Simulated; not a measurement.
LiBr under compression and expansion

Space group Fm-3m (No. 225). a = 5.445 Å, b = 5.445 Å, c = 5.445 Å, α = 90.00°, β = 90.00°, γ = 90.00°
```
atom  site  symmetry       x       y       z
  Li    4a      m-3m  0.0000  0.0000  0.0000
  Br    4b      m-3m  0.5000  0.0000  0.0000
```

The runs use the primitive cell with vectors (0.000, 2.723, 2.723), (2.723, 0.000, 2.723), (2.723, 2.723, 0.000) Å, to which the k mesh refers.

It takes space group Fm-3m (No. 225, cubic). Conventional cell: a = 5.445 Å, b = 5.445 Å, c = 5.445 Å, α = 90.00°, β = 90.00°, γ = 90.00°. Li (site symmetry m-3m) is surrounded by 6 Br at 2.72 Å. Br (site symmetry m-3m) has 6 Li at 2.72 Å as nearest neighbours.

Structure from Materials Project entry mp-23259 (possibly hypothetical), not relaxed further.

Methods: DFT, r2SCAN, all-electron LAPW, scalar-relativistic; DFT, r2SCAN, PAW with the program's default frozen-core files, scalar-relativistic.

For LAPW: a Γ-centred 10×10×10 k mesh, Fermi–Dirac smearing of 0.03 eV, basis error target 0.5 meV/atom, no spin polarisation. PAW takes a cutoff of 500 eV at this cell (files made with PBE, cores remade for this functional). The runs share mesh, smearing and spin set-up. Plane-wave (PAW) pressures include the program's estimate of the Pulay term.

The cell above is scaled evenly, with fractional coordinates and shape held.

```
V/V(cell)  V (Å³/atom)  P, LAPW (GPa)  P, PAW (GPa)  gap on the k mesh, LAPW (eV)  free energy over the lowest listed, PAW (meV/atom)
   0.9405       18.983           2.66          2.68                          6.30                                                12.1
   0.9700       19.578           1.52          1.54                          6.13                                                 4.4
   1.0000       20.183           0.54          0.55                          5.97                                                 0.5
   1.0300       20.789          -0.30         -0.29                          5.83                                                 0.0
   1.0600       21.394          -1.01         -1.00                          5.69                                                 2.5
```

Q: What do Birch–Murnaghan fits to the pressures give?

A: LAPW: V0 = 20.56 Å³/atom, B0 = 28 GPa, B0′ = 4.4; PAW: V0 = 20.57 Å³/atom, B0 = 28 GPa, B0′ = 4.4.

PAW's V0 lies 0.05 % from the all-electron value and its B0 0.0 %. Symmetry fixes shape and coordinates here, so this is the relaxed modulus.

Run times: 10 timed runs behind this (inputs of 2 atoms) took 4 to 13 s of wall time each (median 6 s), on one thread of Arm Neoverse V2. Launch command: `dft run input.yaml --threads 1 --pin off --max-ram 2048MiB --backend cpu --events-out ev --progress --plain --runs-dir out`. The hosts were shared, so the times are rough. The program was a development build.
